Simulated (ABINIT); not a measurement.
The system is ZrS.

```
CELL_PARAMETERS angstrom
0.00000 2.62500 2.62500
2.62500 0.00000 2.62500
2.62500 2.62500 0.00000
ATOMIC_POSITIONS crystal
Zr 0.00000 0.00000 0.00000
S 0.50000 0.50000 0.50000
```

```yaml
Program: ABINIT 10.8.3 (patched build)
Task: single point
Functional: PBE
Potentials_or_basis: JTH PAW PBE v2.0
Cutoff: 544 eV
k_mesh: 9 × 9 × 9
Occupations: fermi-dirac, width 0.05 eV
Spin: no spin polarisation
```

On this cell: pressure -1.9 GPa; largest force zero by symmetry; band gap on the k mesh none (metal or under the smearing width).

The same run follows on a disturbed copy (atoms moved at random, drawn with an rms of 0.05 Å):

```
Zr S
1.0
     0.00000    2.62500    2.62500
     2.62500    0.00000    2.62500
     2.62500    2.62500    0.00000
Zr S
1 1
Direct
  0.00583 0.01484 0.98519
  0.50220 0.49260 0.49429
```

Task: What changes?

Result: The energy (extrapolated to zero smearing) moves by +6.8 meV/atom; pressure -1.6 GPa; largest force 0.360 eV/Å; band gap on the k mesh none (metal or under the smearing width).

Forces in eV/Å, atoms in the order of the input:
```
Zr  -0.155  0.063 -0.319
S    0.155 -0.063  0.319
```

Stress tensor (GPa, compression positive):
```
-1.76  0.02 -0.14
 0.02 -2.00  0.06
-0.14  0.06 -0.97
```

Timing: of two timed runs behind this (PBE single point; inputs of 2 atoms), the shorter took 17 s of wall time and the longer 2.5 min, on one thread of Arm Neoverse V1. Launch command: `abinit run.abi > log 2>&1`. The hosts were shared, so the times are rough.
